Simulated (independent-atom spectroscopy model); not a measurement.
## Neutron scattering length density of Mg₁₆Al₁₂H

Material: Mg₁₆Al₁₂H, density 2.053 g/cm³ (from a DFT-relaxed cell). Computed from tabulated neutron scattering lengths and cross sections; absorption goes as the wavelength, and magnetic scattering is left out.

Wavelength 0.5 Å, hydrogen as deuterium at the same cell volume (the density given is that of the natural compound).

- Scattering length density: 2.32 × 10⁻⁶ Å⁻²
- Critical q: 0.0108 Å⁻¹
- Absorption coefficient: 0.00182 cm⁻¹
- Incoherent coefficient: 0.00594 cm⁻¹
- N × coherent cross section (no crystal structure): 0.141 cm⁻¹
- 1/e length, absorption and incoherent: 1290 mm
- X-ray scattering length density at Cu Kα (rₑNΣf₁, Henke): 17.3 × 10⁻⁶ Å⁻²
